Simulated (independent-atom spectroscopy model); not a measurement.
Simulated survey. Each area is atoms × Dirac-Hartree-Slater cross section × dipole angular factor (unpolarised light) × TPP-2M mean free path, with flat transmission and tabulated elemental binding energies, so there are no chemical shifts. The TPP-2M gap parameter is set to 0, which shortens the paths if the solid is an insulator. At this photon energy non-dipole terms are ignored and TPP-2M is extrapolated. Listed are full shells bound by more than 14 eV, with kinetic energy above 150 eV and area above 1 % of the strongest (a doublet is listed only if both partners pass the cuts on binding and kinetic energy, and then whole if its stronger partner passes 1 %); Auger lines and the 2s levels of N, O and F are left out, and shallow levels are bands in real solids. Conditions: photon energy 2984.3 eV, 45° between source and analyser; density 6.999 g/cm³.

Q: Every element of the compound shows at least one peak. Which elements are present, and in what ratio?

```tsv
binding energy (eV)	relative intensity
23.8	7.7
26.9	5.7
64.5	3.0
83.1	1.5
92.6	7.4
99.9	9.8
104.0	7.8
119.0	3.4
127.0	1.3
157.0	26.5
159.3	3.0
162.3	21.1
162.5	4.3
163.6	2.2
230.9	9.0
358.8	24.1
378.2	17.2
440.1	54.7
464.0	39.0
576.6	14.7
678.8	31.5
680.2	6.4
802.2	4.8
805.2	13.0
939.0	9.6
2295.0	60.6
2385.0	39.8
2472.0	42.2
2580.0	100.0
2688.0	59.9
```

In this model the signal per atom, relative to the largest, is 0.826 for the peak at 2580.0, 1.00 for the peak at 2295.0, 0.174 for the peak at 2472.0.

A: HgBi₂S₄. Assignments: 23.8 Bi 5d5/2, 26.9 Bi 5d3/2, 64.5 Hg 5p3/2, 83.1 Hg 5p1/2, 92.6 Bi 5p3/2, 99.9 Hg 4f7/2, 104.0 Hg 4f5/2, 119.0 Bi 5p1/2, 127.0 Hg 5s, 157.0 Bi 4f7/2, 159.3 Bi 5s, 162.3 Bi 4f5/2, 162.5 S 2p3/2, 163.6 S 2p1/2, 230.9 S 2s, 358.8 Hg 4d5/2, 378.2 Hg 4d3/2, 440.1 Bi 4d5/2, 464.0 Bi 4d3/2, 576.6 Hg 4p3/2, 678.8 Bi 4p3/2, 680.2 Hg 4p1/2, 802.2 Hg 4s, 805.2 Bi 4p1/2, 939.0 Bi 4s, 2295.0 Hg 3d5/2, 2385.0 Hg 3d3/2, 2472.0 S 1s, 2580.0 Bi 3d5/2, 2688.0 Bi 3d3/2. Intensity over signal per atom gives Bi 100.0/0.826 ≈ 120, Hg 60.6/1.00 ≈ 61, S 42.2/0.174 ≈ 240, in the ratio 2 : 1 : 4.
